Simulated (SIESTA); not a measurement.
**HfTe2 under changes of volume**

One of the cells (32.358 Å³/atom); the others are scaled copies at fixed shape and fractional positions:

```
CELL_PARAMETERS angstrom
3.99240 0.00000 0.00000
-1.99620 3.45752 0.00000
0.00000 0.00000 7.03236
ATOMIC_POSITIONS crystal
Hf 0.00000 0.00000 0.00000
Te 0.66667 0.33333 0.75270
Te 0.33333 0.66667 0.24730
```

The cell is a database's computed one.

* Program: SIESTA 5.4.2
* Functional: LDA
* Potentials or basis: PseudoDojo 0.4 standard (LDA files)
* Basis: DZP (energy shift 0.003 Ry; two zetas on semicore shells)
* Grid cutoff: 800 Ry
* Energy shift: 0.003 Ry
* k mesh: 8 × 8 × 4
* Occupations: fermi-dirac, width 0.05 eV
* Spin: no spin polarisation

```tsv
volume (Å³/atom)	energy over the lowest point (meV/atom)	pressure (GPa)	largest force (eV/Å)
30.416	0.00	0.0	0.524
31.063	2.73	-1.4	0.279
31.711	10.95	-2.7	0.052
32.358	24.13	-3.8	0.155
33.005	?	?	?
33.652	63.49	-5.8	0.527
34.299	88.79	-6.7	0.693
```

Problem. What does the run at 33.005 Å³/atom give?

Solution. Energy over the lowest point 41.79 meV/atom; pressure -4.9 GPa; largest force 0.348 eV/Å.

Worked out: A Birch-Murnaghan fit of order 3 (a polynomial in V^(-2/3)) to the other rows has its minimum at 30.44 Å³/atom with B0 = V·E''(V) = 71 GPa and B' = 3.9 at fixed shape and positions, which overstates the stiffness. It gives 41.79 meV/atom at 33.005 Å³/atom, against the run's 41.79, and -dE/dV = -4.9 GPa, against -4.9.

Energies are extrapolated to zero smearing.

Caveats: short orbitals over semicore shells can move pressures by several GPa; the basis of atomic orbitals isn't converged, which shifts pressures, moduli and gaps.

Cost: 7 timed runs behind this (LDA single point; inputs of 3 atoms) took 83 to 89 s of wall time each (median 85 s), on one thread of Intel Xeon Platinum 8259CL (Skylake/Cascade Lake). Launch command of the longest: `siesta HfTe2.fdf > HfTe2.out 2>&1`. The hosts were shared with other jobs, which can slow a run.
